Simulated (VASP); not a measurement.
# Li2Se (Fm-3m) in VASP: a series of runs

Aim: see how the results for Li2Se move with the level of theory and the settings. Levels: HSE03, r2SCAN0, r2SCAN, SCAN. Tasks: band structure.

All numbers are computed with VASP 6.6.1; they aren't measurements. Logs are shortened: lines on timing, memory, paths and dates and some standing lists are left out, and cuts for length are marked.

### 1 Starting point

The structure is cubic, space group Fm-3m (No. 225). Conventional cell: a = 6.005 Å, b = 6.005 Å, c = 6.005 Å, α = 90.00°, β = 90.00°, γ = 90.00°. Around Se (site symmetry m-3m) lie 8 Li at 2.60 Å. Li (site symmetry -43m) has 4 Se at 2.60 Å as nearest neighbours.

### 2 Band structure, HSE03

POSCAR reads:

```
Li2Se
1.0
    0.0000000000      3.0025000000      3.0025000000
    3.0025000000      0.0000000000      3.0025000000
    3.0025000000      3.0025000000      0.0000000000
Se Li
1 2
Direct
    0.0000000000      0.0000000000      0.0000000000
    0.7500000000      0.7500000000      0.7500000000
    0.2500000000      0.2500000000      0.2500000000
```

INCAR.step1 reads:

```
SYSTEM = Li2Se
PREC = Accurate ; ENCUT = 520
EDIFF = 1E-5 ; ISMEAR = -1
SIGMA = 0.05 ; LREAL = .FALSE.
LASPH = .TRUE. ; NELM = 80
ALGO = Normal ; ISIF = 2
LWAVE = .TRUE. ; LCHARG = .FALSE.
NBANDS = 13 ; GGA = PE
```

INCAR.step2 reads:

```
SYSTEM = Li2Se
PREC = Accurate ; ENCUT = 520
EDIFF = 1E-6 ; ISMEAR = -1
SIGMA = 0.05 ; LREAL = .FALSE.
LASPH = .TRUE. ; NELM = 80
ALGO = Normal ; ISIF = 2
LWAVE = .FALSE. ; LCHARG = .FALSE.
GGA = PE ; LHFCALC = .TRUE.
HFSCREEN = 0.3 ; PRECFOCK = Fast
NBANDS = 13 ; ISTART = 1
```

KPOINTS reads:

```
regular mesh
0
G
  4 4 4
  0 0 0
```

KPOINTS_OPT reads:

```
path GXWKGLUWLK,UX
8
line-mode
reciprocal
 0.0000000000  0.0000000000  0.0000000000  G
 0.5000000000  0.0000000000  0.5000000000  X

 0.5000000000  0.0000000000  0.5000000000  X
 0.5000000000  0.2500000000  0.7500000000  W

 0.5000000000  0.2500000000  0.7500000000  W
 0.3750000000  0.3750000000  0.7500000000  K

 0.3750000000  0.3750000000  0.7500000000  K
 0.0000000000  0.0000000000  0.0000000000  G

 0.0000000000  0.0000000000  0.0000000000  G
 0.5000000000  0.5000000000  0.5000000000  L

 0.5000000000  0.5000000000  0.5000000000  L
 0.6250000000  0.2500000000  0.6250000000  U

 0.6250000000  0.2500000000  0.6250000000  U
 0.5000000000  0.2500000000  0.7500000000  W

 0.5000000000  0.2500000000  0.7500000000  W
 0.5000000000  0.5000000000  0.5000000000  L

 0.5000000000  0.5000000000  0.5000000000  L
 0.3750000000  0.3750000000  0.7500000000  K

 0.6250000000  0.2500000000  0.6250000000  U
 0.5000000000  0.0000000000  0.5000000000  X
```

Potentials or basis: VASP PAW PBE potentials, release 64 (Se, Li_sv).

Started as:

```
cat potpaw_PBE.64/Se/POTCAR potpaw_PBE.64/Li_sv/POTCAR > POTCAR
cp INCAR.step1 INCAR
mpirun -np 1 vasp_std > vasp.out
cp INCAR.step2 INCAR
mpirun -np 1 vasp_std > vasp.out
```

OUTCAR:

```text
SYSTEM = Li2Se
   PREC = Accurate
   ENCUT = 520
   EDIFF = 1E-6
   ISMEAR = -1
   LREAL = .FALSE.
   LASPH = .TRUE.
   NELM = 80
   ISIF = 2
   GGA = PE
   LHFCALC = .TRUE.
   HFSCREEN = 0.3
   PRECFOCK = Fast
   ISTART = 1

 ion  position               nearest neighbor table
   1  0.000  0.000  0.000-   2 2.60   3 2.60   2 2.60   2 2.60   2 2.60   3 2.60   3 2.60   3 2.60

   2  0.750  0.750  0.750-   1 2.60   1 2.60   1 2.60   1 2.60
   3  0.250  0.250  0.250-   1 2.60   1 2.60   1 2.60   1 2.60

  LATTYP: Found a face centered cubic cell.
 ALAT       =     6.0050000000

  Lattice vectors:

 A1 = (   0.0000000000,   3.0025000000,   3.0025000000)
 A2 = (   3.0025000000,   0.0000000000,   3.0025000000)
 A3 = (   3.0025000000,   3.0025000000,   0.0000000000)

Analysis of symmetry for initial positions (statically):
=====================================================================
 Subroutine PRICEL returns:
 Original cell was already a primitive cell.

 Routine SETGRP: Setting up the symmetry group for a
 face centered cubic supercell.

 Subroutine GETGRP returns: Found 48 space group operations
 (whereof 48 operations were pure point group operations)
 out of a pool of 48 trial point group operations.

The static configuration has the point symmetry O_h .

Analysis of symmetry for dynamics (positions and initial velocities):
=====================================================================
 Subroutine PRICEL returns:
 Original cell was already a primitive cell.

 Routine SETGRP: Setting up the symmetry group for a
 face centered cubic supercell.

 Subroutine GETGRP returns: Found 48 space group operations
 (whereof 48 operations were pure point group operations)
 out of a pool of 48 trial point group operations.

The dynamic configuration has the point symmetry O_h .

 Subroutine INISYM returns: Found 48 space group operations
 (whereof 48 operations are pure point group operations),
 and found     1 'primitive' translations

----------------------------------------------------------------------------------------

                                     Primitive cell

  volume of cell :      54.1351

  direct lattice vectors                    reciprocal lattice vectors
     0.000000000  3.002500000  3.002500000    -0.166527893  0.166527893  0.166527893
     3.002500000  0.000000000  3.002500000     0.166527893 -0.166527893  0.166527893
     3.002500000  3.002500000  0.000000000     0.166527893  0.166527893 -0.166527893

  length of vectors
     4.246176221  4.246176221  4.246176221     0.288434772  0.288434772  0.288434772

  position of ions in fractional coordinates (direct lattice)
     0.000000000  0.000000000  0.000000000
     0.750000000  0.750000000  0.750000000
     0.250000000  0.250000000  0.250000000

  ion indices of the primitive-cell ions
   primitive index   ion index
                 1           1
                 2           2
                 3           3

----------------------------------------------------------------------------------------

 KPOINTS: regular mesh

Automatic generation of k-mesh.
 Grid dimensions read from file:
 generate k-points for:    4    4    4

 Generating k-lattice:

  Cartesian coordinates                     Fractional coordinates (reciprocal lattice)
    -0.041631973  0.041631973  0.041631973     0.250000000  0.000000000  0.000000000
     0.041631973 -0.041631973  0.041631973     0.000000000  0.250000000  0.000000000
     0.041631973  0.041631973 -0.041631973     0.000000000  0.000000000  0.250000000

  Length of vectors
     0.072108693  0.072108693  0.072108693

  Shift w.r.t. Gamma in fractional coordinates (k-lattice)
     0.000000000  0.000000000  0.000000000

 Subroutine IBZKPT returns following result:
 ===========================================

 Found      8 irreducible k-points:

 Following reciprocal coordinates:
            Coordinates               Weight
  0.000000  0.000000  0.000000      1.000000
  0.250000  0.000000  0.000000      8.000000
  0.500000  0.000000  0.000000      4.000000
  0.250000  0.250000  0.000000      6.000000
  0.500000  0.250000  0.000000     24.000000
 -0.250000  0.250000  0.000000     12.000000
  0.500000  0.500000  0.000000      3.000000
 -0.250000  0.500000  0.250000      6.000000
   k-points           NKPTS =      8   k-points in BZ     NKDIM =     64   number of bands    NBANDS=     13
   number of dos      NEDOS =    301   number of ions     NIONS =      3
   total plane-waves  NPLWV =  32768
   dimension x,y,z NGX =    32 NGY =   32 NGZ =   32
   dimension x,y,z NGXF=    64 NGYF=   64 NGZF=   64
   ions per type =               1   2
   NGX,Y,Z   is equivalent  to a cutoff of  12.53, 12.53, 12.53 a.u.
   NGXF,Y,Z  is equivalent  to a cutoff of  25.06, 25.06, 25.06 a.u.
 SYSTEM =  Li2Se
   PREC   = accura    normal or accurate (medium, high low for compatibility)
   ISTART =      1    job   : 0-new  1-cont  2-samecut
   ICHARG =      0    charge: 1-file 2-atom 10-const
   ISPIN  =      1    spin polarized calculation?
   LNONCOLLINEAR =      F non collinear calculations
   LSORBIT =      F    spin-orbit coupling
   LASPH  =      T    aspherical Exc in radial PAW
   ENCUT  =  520.0 eV  38.22 Ry    6.18 a.u.   7.90  7.90  7.90*2*pi/ulx,y,z
   NELM   =     80;   NELMIN=  2; NELMDL=  0     # of ELM steps
   EDIFF  = 0.1E-05   stopping-criterion for ELM
   LREAL  =      F    real-space projection
   EDIFFG = 0.1E-04   stopping-criterion for IOM
   NSW    =      0    number of steps for IOM
   IBRION =     -1    ionic relax: 0-MD 1-quasi-New 2-CG
   NFREE  =      0    steps in history (QN), initial steepest desc. (CG)
   ISIF   =      2    stress and relaxation
   ISYM   =      3    0-nonsym 1-usesym 2-fastsym
   POTIM  = 0.5000    time-step for ionic-motion
   TEBEG  =    0.0;   TEEND  =   0.0 temperature during run
   PSTRESS=    0.0 pullay stress
   NELECT =      12.0000    total number of electrons
   NUPDOWN=      -1.0000    fix difference up-down
   EMIN   =  10.00;   EMAX   =-10.00  energy-range for DOS
   EFERMI =   0.00;   METHOD = LEGACY
   ISMEAR =    -1;   SIGMA  =   0.05  broadening in eV -4-tet -1-fermi 0-gaus
   EFERMI_NEDOS =   21; number of points for ismear=-14 and -15
   IALGO  =     38    algorithm
   IMIX   =      1    mixing-type and parameters
     AMIX     =   0.40;   BMIX     =  1.00
     AMIX_MAG =   1.60;   BMIX_MAG =  1.00
  volume/ion in A,a.u.               =      18.05       121.77
  Fermi-wavevector in a.u.,A,eV,Ry     =   0.990776  1.872296 13.355989  0.981637
  Thomas-Fermi vector in A             =   2.122471
   LORBIT       =      0    0 simple, 1 ext, 2 COOP (PROOUT), +10 PAW based schemes
   GGA     = PE    functional components
   LHFCALC =     T    Hartree Fock is set to
   PRECFOCK=fast      Normal, Fast or Accurate (Low or Medium for compatibility)
   ENCUT4O =  -1.0   cutoff for four orbital integrals eV
   NKREDX  =     1    reduce k-point grid by
   NKREDY  =     1    reduce k-point grid by
   NKREDZ  =     1    reduce k-point grid by
   AEXX    =    0.2500 exact exchange contribution
   HFSCREEN=    0.3000 screening length (either q_TF or 0.3 A-1)
   HFSCREENC=   0.3000 screening length for correlation (either q_TF or 0.3 A-1)
   ENCUTFOCK=  -1.0 apply spherical cutoff to Coloumb kernel
   IVDW    =     0    specifies the selected vdW correction
   LEPSILON=     F    determine dielectric tensor
   LRPA    =     F    only Hartree local field effects (RPA)
 non-spin polarized calculation
  energy-cutoff  :      520.00
  volume of cell :       54.14
 maximum number of plane-waves:      1475
  NGX = 18; NGY = 18; NGZ = 18

 number of electron      12.0000012 magnetization

 Free energy of the ion-electron system (eV)
  ---------------------------------------------------
  ext. energy  EPLUGINS =         0.00000000
  ---------------------------------------------------
  free energy    TOTEN  =       -12.26569416 eV

  energy without entropy =      -12.26569416  energy(sigma->0) =      -12.26569416

 E-fermi :   1.6709     XC(G=0):  -7.0499

 val. band max:        0.4694416713   @ k =   0.0000   0.0000   0.0000
 cond. band min:       4.1160829133   @ k =   0.5000   0.5000   0.0000
 fundamental gap:      3.6466412420
 Fermi energy:         1.6708594803

 k-point     1 :       0.0000    0.0000    0.0000
  band No.  band energies     occupation
      1     -47.2426      2.00000
      2     -47.2176      2.00000
      3     -11.9096      2.00000
      4       0.4694      2.00000
      5       0.4694      2.00000
      6       0.4694      2.00000
      7       4.6350      0.00000
      8       6.9137      0.00000
      9       6.9137      0.00000
     10       6.9137      0.00000
     11      11.9804      0.00000
     12      11.9804      0.00000
     13      12.3624      0.00000

 k-point     2 :       0.2500    0.0000    0.0000
  band No.  band energies     occupation
      1     -47.2386      2.00000
      2     -47.2209      2.00000
      3     -11.7107      2.00000
      4      -1.3743      2.00000
      5       0.1669      2.00000
      6       0.1669      2.00000
      7       5.8067      0.00000
      8       7.4680      0.00000
      9       7.4680      0.00000
     10       8.2169      0.00000
     11      10.4070      0.00000
     12      10.4070      0.00000
     13      12.8231      0.00000
[... 65 lines left out ...]
 k-point     7 :       0.5000    0.5000    0.0000
  band No.  band energies     occupation
      1     -47.2335      2.00000
      2     -47.2249      2.00000
      3     -11.3587      2.00000
      4      -1.9807      2.00000
      5      -1.0459      2.00000
      6      -1.0459      2.00000
      7       4.1161      0.00000
      8       7.4455      0.00000
      9      11.8396      0.00000
     10      11.8396      0.00000
     11      13.0080      0.00000
     12      13.3170      0.00000
     13      13.3170      0.00000

 k-point     8 :      -0.2500    0.5000    0.2500
  band No.  band energies     occupation
      1     -47.2292      2.00000
      2     -47.2292      2.00000
      3     -11.3508      2.00000
      4      -1.5589      2.00000
      5      -1.5589      2.00000
      6      -1.3539      2.00000
      7       6.3269      0.00000
      8       7.7519      0.00000
      9       9.4101      0.00000
     10       9.4101      0.00000
     11      12.6291      0.00000
     12      12.6291      0.00000
     13      13.5569      0.00000

------------------------ aborting loop because EDIFF is reached ----------------------------------------

  FORCE on cell =-STRESS in cart. coord.  units (eV):
  Direction    XX          YY          ZZ          XY          YZ          ZX
  --------------------------------------------------------------------------------------
  -------------------------------------------------------------------------------------
  Total       -0.1972093     -0.1972093     -0.1972093      0.0000000      0.0000000     -0.0000000
  in kB       -5.8365866     -5.8365866     -5.8365866      0.0000000      0.0000000     -0.0000000
  external PRESSURE =      -5.8365866 kB  Pullay stress =       0.0000000 kB

 VOLUME and BASIS-vectors are now :
 -----------------------------------------------------------------------------
  energy-cutoff  :      520.00
  volume of cell :       54.14
      direct lattice vectors                 reciprocal lattice vectors
     0.000000000  3.002500000  3.002500000    -0.166527893  0.166527893  0.166527893
     3.002500000  0.000000000  3.002500000     0.166527893 -0.166527893  0.166527893
     3.002500000  3.002500000  0.000000000     0.166527893  0.166527893 -0.166527893

 POSITION                                       TOTAL-FORCE (eV/Angst)
 -----------------------------------------------------------------------------------
      0.00000      0.00000      0.00000        -0.000000      0.000000     -0.000000
      4.50375      4.50375      4.50375         0.000000      0.000000      0.000000
      1.50125      1.50125      1.50125        -0.000000     -0.000000     -0.000000
 -----------------------------------------------------------------------------------
    total drift:                               -0.000002      0.000001      0.000000

  FREE ENERGIE OF THE ION-ELECTRON SYSTEM (eV)
  ---------------------------------------------------
  free  energy   TOTEN  =       -12.2656941616 eV

  energy  without entropy=      -12.2656941616  energy(sigma->0) =      -12.26569416
```

Wall time 6.3 min (1 thread of Intel Xeon 6975P-C (Granite Rapids), shared host); peak memory 0.26 GiB.

What came out:

```yaml
Free_energy: -12.2657 eV
Band_gap_on_the_k_mesh: 3.65 eV, indirect (least direct gap 4.17 eV)
Band_gap_along_the_path: 3.65 eV, indirect (least direct gap 4.17 eV)
```

Levels at the corners of the path, in eV from the valence-band top:
| point | band 2 | band 3 | band 4 | band 5 | band 6 | band 7 | band 8 | band 9 | band 10 | band 11 |
| --- | --- | --- | --- | --- | --- | --- | --- | --- | --- | --- |
| Γ | -47.69 | -12.38 | 0.00 | 0.00 | 0.00 | 4.17 | 6.44 | 6.44 | 6.44 | 11.51 |
| X | -47.69 | -11.83 | -2.45 | -1.52 | -1.52 | 3.65 | 6.98 | 11.37 | 11.37 | 12.54 |
| X | -47.69 | -11.83 | -2.45 | -1.52 | -1.52 | 3.65 | 6.98 | 11.37 | 11.37 | 12.54 |
| W | -47.70 | -11.82 | -2.03 | -2.03 | -1.82 | 5.86 | 7.28 | 8.94 | 8.94 | 12.16 |
| W | -47.70 | -11.82 | -2.03 | -2.03 | -1.82 | 5.86 | 7.28 | 8.94 | 8.94 | 12.16 |
| K | -47.70 | -11.83 | -2.21 | -2.20 | -1.23 | 4.81 | 8.10 | 9.43 | 9.87 | 10.77 |
| K | -47.70 | -11.83 | -2.21 | -2.20 | -1.23 | 4.81 | 8.10 | 9.43 | 9.87 | 10.77 |
| Γ | -47.69 | -12.38 | 0.00 | 0.00 | 0.00 | 4.17 | 6.44 | 6.44 | 6.44 | 11.51 |
| Γ | -47.69 | -12.38 | 0.00 | 0.00 | 0.00 | 4.17 | 6.44 | 6.44 | 6.44 | 11.51 |
| L | -47.70 | -11.96 | -3.09 | -0.55 | -0.55 | 5.94 | 6.77 | 6.77 | 8.81 | 12.57 |
| L | -47.70 | -11.96 | -3.09 | -0.55 | -0.55 | 5.94 | 6.77 | 6.77 | 8.81 | 12.57 |
| U | -47.70 | -11.83 | -2.21 | -2.20 | -1.23 | 4.81 | 8.10 | 9.43 | 9.87 | 10.77 |
| U | -47.70 | -11.83 | -2.21 | -2.20 | -1.23 | 4.81 | 8.10 | 9.43 | 9.87 | 10.77 |
| W | -47.70 | -11.82 | -2.03 | -2.03 | -1.82 | 5.86 | 7.28 | 8.94 | 8.94 | 12.16 |
| W | -47.70 | -11.82 | -2.03 | -2.03 | -1.82 | 5.86 | 7.28 | 8.94 | 8.94 | 12.16 |
| L | -47.70 | -11.96 | -3.09 | -0.55 | -0.55 | 5.94 | 6.77 | 6.77 | 8.81 | 12.57 |
| L | -47.70 | -11.96 | -3.09 | -0.55 | -0.55 | 5.94 | 6.77 | 6.77 | 8.81 | 12.57 |
| K | -47.70 | -11.83 | -2.21 | -2.20 | -1.23 | 4.81 | 8.10 | 9.43 | 9.87 | 10.77 |
| U | -47.70 | -11.83 | -2.21 | -2.20 | -1.23 | 4.81 | 8.10 | 9.43 | 9.87 | 10.77 |
| X | -47.69 | -11.83 | -2.45 | -1.52 | -1.52 | 3.65 | 6.98 | 11.37 | 11.37 | 12.54 |

Caveat: the k mesh is coarse (spacing up to 0.45 Å⁻¹), so the values aren't converged, least of all with exact exchange; the cutoff is under 1.25 times the usual one of these potentials, so pressure, stress and relaxed cells hold a basis-set (Pulay) error; the PAW data sets were made with another functional, which shifts forces and pressure a little.

### 3 Band structure, r2SCAN0

POSCAR is that of step 2.

INCAR.step1 reads:

```
PREC = Accurate ; ENCUT = 520
EDIFF = 1E-5 ; ISMEAR = -1
SIGMA = 0.05 ; LREAL = F
LASPH = T ; NELM = 60
ALGO = Normal ; ISIF = 2
LWAVE = T ; LCHARG = F
GGA = PE
```

INCAR.step2 reads:

```
PREC = Accurate ; ENCUT = 520
EDIFF = 1E-6 ; ISMEAR = -1
SIGMA = 0.05 ; LREAL = F
LASPH = T ; NELM = 60
ALGO = Normal ; ISIF = 2
LWAVE = F ; LCHARG = F
METAGGA = R2SCAN ; LHFCALC = T
AEXX = 0.25 ; LMIXTAU = T
PRECFOCK = Fast ; ISTART = 1
HFRCUT = -1
```

KPOINTS reads:

```
Automatic mesh
0
Gamma
  4 4 4
```

Edit KPOINTS_OPT of step 2 so:

```diff
@@ -1,3 +1,3 @@
 path GXWKGLUWLK,UX
-8
+10
 line-mode
```

Potentials or basis: VASP PAW PBE potentials, release 64 (Se, Li_sv).

Started as:

```
cat potpaw_PBE.64/Se/POTCAR potpaw_PBE.64/Li_sv/POTCAR > POTCAR
cp INCAR.step1 INCAR
mpirun -np 1 vasp_std > vasp.out
cp INCAR.step2 INCAR
mpirun -np 1 vasp_std > vasp.out
```

Wall time 6.4 min (1 thread of Intel Xeon 6975P-C (Granite Rapids), shared host); peak memory 0.22 GiB.

It converged, with:

| Item | Value |
| --- | --- |
| Free energy | -22.7253 eV |
| Band gap on the k mesh | 4.81 eV, indirect (least direct gap 5.47 eV) |
| Band gap along the path | 4.81 eV, indirect (least direct gap 5.47 eV) |

Levels at the corners of the path, in eV from the valence-band top:
```
point  band 2  band 3  band 4  band 5  band 6  band 7  band 8  band 9  band 10
    Γ  -48.89  -12.77    0.00    0.00    0.00    5.47    7.86    7.86     7.86
    X  -48.90  -12.21   -2.52   -1.56   -1.56    4.81    8.44   13.00    13.00
    X  -48.90  -12.21   -2.52   -1.56   -1.56    4.81    8.44   13.00    13.00
    W  -48.90  -12.19   -2.08   -2.08   -1.87    7.04    8.72   10.46    10.46
    W  -48.90  -12.19   -2.08   -2.08   -1.87    7.04    8.72   10.46    10.46
    K  -48.90  -12.21   -2.27   -2.27   -1.27    6.03    9.56   10.97    11.33
    K  -48.90  -12.21   -2.27   -2.27   -1.27    6.03    9.56   10.97    11.32
    Γ  -48.89  -12.77    0.00    0.00    0.00    5.47    7.86    7.86     7.86
    Γ  -48.89  -12.77    0.00    0.00    0.00    5.47    7.86    7.86     7.86
    L  -48.90  -12.34   -3.20   -0.57   -0.57    7.39    8.12    8.12    10.13
    L  -48.90  -12.34   -3.20   -0.57   -0.57    7.39    8.12    8.12    10.13
    U  -48.90  -12.21   -2.27   -2.27   -1.27    6.03    9.56   10.97    11.32
    U  -48.90  -12.21   -2.27   -2.27   -1.27    6.03    9.56   10.97    11.32
    W  -48.90  -12.19   -2.08   -2.08   -1.87    7.04    8.72   10.46    10.46
    W  -48.90  -12.19   -2.08   -2.08   -1.87    7.04    8.72   10.46    10.46
    L  -48.90  -12.34   -3.20   -0.57   -0.57    7.39    8.12    8.12    10.13
    L  -48.90  -12.34   -3.20   -0.57   -0.57    7.39    8.12    8.12    10.13
    K  -48.90  -12.21   -2.27   -2.27   -1.27    6.03    9.56   10.97    11.32
    U  -48.90  -12.21   -2.27   -2.27   -1.27    6.03    9.56   10.97    11.32
    X  -48.90  -12.21   -2.52   -1.56   -1.56    4.81    8.44   13.00    13.00
```

Caveat: the k mesh is coarse (spacing up to 0.45 Å⁻¹), so the values aren't converged, least of all with exact exchange; the cutoff is under 1.25 times the usual one of these potentials, so pressure, stress and relaxed cells hold a basis-set (Pulay) error; the PAW data sets were made with another functional, which shifts forces and pressure a little.

(Continued in part 2 of 2.)
